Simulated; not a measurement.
# MnPt₃ (Pm-3m)

All numbers below come from DFT PBE, scalar-relativistic, plane waves, PAW.

Plane waves to 420 eV, a k mesh through Γ of 12×12×12 on the computed 4-atom cell and Gaussian smearing (0.10 eV); collinear spin from starting moments 4.17 0.16 0.16 0.16 μB.

The structure is relaxed at this level of theory with its symmetry kept. Whether it is the stable form of this composition wasn't checked.

```
Mn Pt
1.0
     3.92662    0.00000    0.00000
     0.00000    3.92662    0.00000
     0.00000    0.00000    3.92662
Mn Pt
1 3
Direct
  0.00000 0.00000 0.00000
  0.00000 0.50000 0.50000
  0.50000 0.00000 0.50000
  0.50000 0.50000 0.00000
```

```json
{
  "Space group": "Pm-3m (No. 221)",
  "Volume per atom": "15.14 Å³",
  "Formation energy from the elements' standard states (uncorrected)": "-0.340 eV/atom",
  "Kohn–Sham band gap": "none (metal)",
  "Density of states at the Fermi level": "3.32 states/eV per cell",
  "Löwdin character within 0.5 eV of the Fermi level": "Pt 5d 75 %, Mn 3d 16 %",
  "Bader charges (e)": "Mn (1 in the cell) 1.01, Pt (3 in the cell) -0.34",
  "Total moment": "4.23 μB per cell",
  "Site moments (μB; atoms counted from 1 over the whole cell)": "Mn (atom 1) 3.80, Pt (atom 2) 0.15, Pt (atom 3) 0.15, Pt (atom 4) 0.15"
}
```

Spin-orbit coupling is left out, which matters for the bands of heavy elements. Only parallel moments were tried here.

Only this magnetic start was tried.

Time and hardware: 3 timed runs behind this took 4.2 to 97 s of wall time each, on 1 to 10 threads of Arm Neoverse V1 or Intel Xeon Platinum 8259CL (Skylake/Cascade Lake), where recorded. Launch command of the longest: `dft run input.yaml --threads 1 --pin off --max-ram 2560MiB --backend cpu --events-out ev --progress --plain --runs-dir out`. Some hosts were shared, so the times are rough. The program was a development build.
